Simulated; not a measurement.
Structure: Zn2SeS (P-4m2) from a database of computed structures, at its r2SCAN minimum. Zn is surrounded by 2 S at 2.35 Å and 2 Se at 2.43 Å; Se is surrounded by 4 Zn at 2.43 Å; S is surrounded by 4 Zn at 2.35 Å.

Space group P-4m2 (No. 115). a = 3.909 Å, b = 3.909 Å, c = 5.523 Å, α = 90.00°, β = 90.00°, γ = 90.00°
```tsv
atom	site	symmetry	x	y	z
Zn	2g	2mm.	0.5000	0.0000	0.7629
Se	1d	-4m2	0.0000	0.0000	0.5000
S	1b	-4m2	0.5000	0.5000	0.0000
```

The questions ask for values computed with an electronic-structure code on this geometry. No magnetic order and no zero-point or thermal motion.

Question: Is there a gap with r2SCAN, and of what kind?

Answer: The r2SCAN gap is direct at Γ: 2.17 eV.

Question: What does LDA give for the gap (6×6×6 mesh)?

Answer: LDA gives a direct gap of 1.37 eV at Γ. The gap differs by -0.80 eV from r2SCAN's.

Question: How does the gap change from r2SCAN to PBE (6×6×6)?

Answer: The PBE gap is direct at Γ: 1.62 eV. The gap differs by -0.55 eV from r2SCAN's.

Question: Estimate the gap with PBE+SOC on 6×6×6.

Answer: With PBE+SOC the gap is 1.53 eV and direct, at Γ. Spin-orbit coupling itself accounts for -0.09 eV. The gap differs by -0.64 eV from r2SCAN's.

Question: Estimate the gap with DDH-PBE0 on 4×4×4.

Answer: DDH-PBE0 gives a direct gap of 2.70 eV at Γ. The share of exact exchange is 0.152. The gap differs by +0.53 eV from r2SCAN's.

Question: Order these levels by the gap that they give, smallest first.
A. HSE06
B. r2SCAN
C. PBE
D. LDA
E. DDH-PBE0
F. PBE0

Answer: D (1.37 eV), C (1.62 eV), B (2.17 eV), E (2.70 eV), A (2.77 eV), F (3.43 eV).

Question: Roughly how does the cost of the PBE0 run (4×4×4) compare with r2SCAN's (6×6×6)?

Answer: About 5 times as much (5 core-minutes against 60 core-seconds, on 2 threads of Arm Neoverse N1, with other jobs on the host).

Question: Going by these computed values, what does each step up buy?

Answer: r2SCAN covers 48 % of the step from PBE to HSE06, while HSE06 needs about 5 times r2SCAN's cost (on a coarser mesh). For gaps to 0.1 eV, spin-orbit coupling (up to 0.09 eV here) is at the margin. All these functionals give a gap of the same kind, direct.

Only the levels marked +SOC include spin-orbit coupling.

The meshes of the hybrids are coarse, so their gaps aren't converged to the digits shown.
